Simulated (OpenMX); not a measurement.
**FeSi2 (Linzhiite) in OpenMX: the effect of Hubbard term**

Crystal: FeSi2 (Linzhiite).

```
CELL_PARAMETERS angstrom
2.68400 0.00000 0.00000
0.00000 2.68400 0.00000
0.00000 0.00000 5.12800
ATOMIC_POSITIONS crystal
Fe 0.00000 0.00000 0.00000
Si 0.50000 0.50000 0.73000
Si 0.50000 0.50000 0.27000
```

Alike in all runs:

```yaml
Program: OpenMX 3.8.5
Task: single point
Functional: PBE
Potentials_or_basis: OpenMX 2013 PBE set, Fe6.0H-s3p2d2, Si7.0-s2p2d1, grid cutoff 500 Ry
k_mesh: 7 × 7 × 5
Occupations: fermi-dirac, width 0.05 eV
Spin: collinear spin, ferromagnetic start
Starting_moments: "[3.0, 0.0, 0.0] μB"
Hubbard_projector: dual
Start_of_the_occupations: no orbital polarisation
Hubbard_shell: Fe d
Mixing_scheme: rmm-diisk
SCF_threshold: 1e-07 Ha
Solver: band
Max_SCF_cycles: 120
```

```csv
Hubbard term,moment (μB),largest force (eV/Å)
Fe U = 0 eV,?,?
Fe U = 6 eV,1.99,2.07
Fe U = 8 eV,2.13,2.71
```

Task: What does the run with Hubbard term Fe U = 0 eV give?

Result: Moment 0.13 μB; largest force 0.74 eV/Å.

Caveats: the U is typed as a test and isn't derived for this compound; U acts on the first radial function of the shell alone, so its value doesn't carry over to other programs (some runs); forces of over 1 eV/Å show positions far from the minimum, so gaps and moduli don't describe the material at rest (some runs).

Cost: 3 timed runs behind this (PBE+U single point; inputs of 3 atoms) needed 4.6 to 5.1 min of wall time each, on one thread of Intel Xeon 6975P-C (Granite Rapids). Launch command: `openmx FeSi2.dat -nt 1 > FeSi2.std`. The hosts were shared, so the times are rough.
